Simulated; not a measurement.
InSbO4: Electric field gradients

The cell is a Materials Project structure (computed, not necessarily an observed phase).

Space group P2_1/c (No. 14); a = 7.5220, b = 5.2446, c = 7.4333 Å, β = 100.84°.

| site | Wyckoff | site symmetry | x | y | z |
| --- | --- | --- | --- | --- | --- |
| In | 4e | 1 | 0.8417 | 0.7418 | 0.6413 |
| Sb | 4e | 1 | 0.6686 | 0.2473 | 0.8141 |
| O9 | 4e | 1 | 0.8072 | 0.5540 | 0.8962 |
| O13 | 4e | 1 | 0.8995 | 0.0686 | 0.8142 |
| O17 | 4e | 1 | 0.6775 | 0.3954 | 0.5635 |
| O21 | 4e | 1 | 0.4334 | 0.4217 | 0.8062 |

One atom of each set is listed.

The numbers come from a DFT calculation (r2SCAN, plane waves and PAW, scalar-relativistic, 500 eV cutoff, Γ-centred 4×5×4 k-points, Fermi–Dirac smearing 0.02 eV).

V_zz is the principal component of the electric field gradient with the largest magnitude, η = (V_xx − V_yy)/V_zz and C_Q = eQV_zz/h.

113In: I = 9/2, Q = 761.0 mb; ¹²³Sb: I = 7/2, Q = -692.0 mb; ¹⁷O: I = 5/2, Q = -25.58 mb. Q values from Pyykkö, Mol. Phys. 116, 1328 (2018).

Q: Which values are expected at the nuclei?

A: 

```csv
site,atoms,first shell,V_zz (10²¹ V/m²),η,C_Q (MHz)
In,4,6 O at 2.09–2.37 Å,-6.80,0.63,-125
Sb,4,6 O at 1.95–2.03 Å,6.56,0.34,-110
O9,4,"1 Sb at 1.95 Å, 2 In at 2.09–2.19 Å; also 1 In at 3.16 Å",-9.75,0.87,6.03
O13,4,"1 Sb at 1.97 Å, 2 In at 2.12–2.14 Å; also 1 In at 3.02 Å",-8.86,0.76,5.48
O17,4,"2 Sb at 1.99–2.03 Å, 1 In at 2.21 Å",-10.97,0.77,6.79
O21,4,"2 Sb at 1.98–2.01 Å, 1 In at 2.37 Å",11.68,0.96,-7.23
```

Without spin–orbit coupling (the program notes it for In and Sb) the gradients can shift by some per cent, and by up to a factor of two, as the program warns. With these PAW files V_zz is typically within 2 to 3 % of all-electron values, but misses above 10 % occur on Sb. Where η is near 1 the sign of V_zz means little.

The run behind this (24 atoms in its input) took 1.8 min (wall time) on 2 threads of Arm Neoverse V1, with a peak memory of 2 GiB. Command: `dft run input.yaml --threads 2 --pin off --max-ram 5120MiB --backend cpu --events-out ev --progress --plain --runs-dir out`. The host was shared, so the time is rough. The program was a development build.
